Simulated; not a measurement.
HBr on the (111) surface of MgO, space group Fm-3m (No. 225) (top face towards +c; held atoms: 1, 2, 3, 4, 5, 6, 7, 8, 9, 10, 11, 12), one molecule per 30.7 Å². Starting structure (flat, lowest atom Br over a hollow Mg-Mg-Mg site; the molecule's atoms stand last):

```xyz
26
Lattice="5.9506 0.0000 0.0000 -2.9753 5.1534 0.0000 0.0000 0.0000 24.0733" Properties=species:S:1:pos:R:3 pbc="T T T"
O     0.0000    1.7178    8.0000
O    -1.4877    4.2945    8.0000
O     2.9753    1.7178    8.0000
O     1.4877    4.2945    8.0000
Mg    1.4877    0.8589    9.2147
Mg    0.0000    3.4356    9.2147
Mg    4.4630    0.8589    9.2147
Mg    2.9753    3.4356    9.2147
O     1.4877    2.5767   10.4293
O     2.9753    0.0000   10.4293
O    -1.4877    2.5767   10.4293
O     0.0000    0.0000   10.4293
Mg    2.9753    1.7178   11.5490
Mg    1.4877    4.2945   11.5490
Mg    0.0000    1.7178   11.5490
Mg   -1.4877    4.2945   11.5490
O     2.9753    3.4356   12.9085
O     4.4630    0.8589   12.9085
O     0.0000    3.4356   12.9085
O     1.4877    0.8589   12.9085
Mg   -1.4877    2.5767   14.0434
Mg    0.0000    0.0000   14.0434
Mg    1.4877    2.5767   14.0434
Mg    2.9753    0.0000   14.0434
Br   -1.4877    4.2945   17.3434
H    -3.0156    4.2380   17.3434
```

The calculation used DFT PBE+D3(BJ), scalar-relativistic, plane waves, PAW. Plane waves to 420 eV, a k mesh through Γ of 3×3×1 on the computed 26-atom cell and Gaussian smearing (0.05 eV); no spin polarisation. A dipole correction removes the field between periodic images along c.

E_ads is per molecule, from the clean relaxed slab and the free relaxed molecule; negative means bound; no zero-point or thermal terms, forces under 0.04 eV/Å, and the free molecule is spin-polarised where open-shell. Heights count from the highest slab atom.

Problem. How strongly does it adsorb?

Solution. -0.22 eV.

Problem. Does the molecule survive, and how close does it come to the surface?

Solution. It stays whole. Its lowest atom lies 2.53 Å over the highest slab atom; shortest contacts H–Mg 2.97 Å.

Problem. How do the dipole along +c and the top face's work function change?

Solution. The dipole changes by -0.103 e·Å a cell, the work function by +0.61 eV.

Each end is the local minimum that its start leads to. This ideal cut of an insulator has dangling bonds and is metallic here; real surfaces reconstruct or are passivated, and bind more weakly. The pieces were run without spin polarisation.

Spin polarisation was left out, and a magnetic state may lie lower.

Wall time of the runs, where recorded: PBE+D3(BJ) cell relaxation (2 atoms), 1.9 s; PBE+D3(BJ) single point (3 runs, 2 to 26 atoms), 1.6 to 47 s each; PBE+D3(BJ) relaxation (5 runs, 2 to 26 atoms), 13 s to 8.4 min each. They ran on 4 threads of various Arm Neoverse and Intel Xeon processors. Launch command of the longest: `dft run input.yaml --threads 4 --pin off --max-ram 12288MiB --backend cpu --events-out ev --progress --plain --runs-dir out`. Each time covers all that its run computed. The hosts were shared with other jobs. The program was a development build.
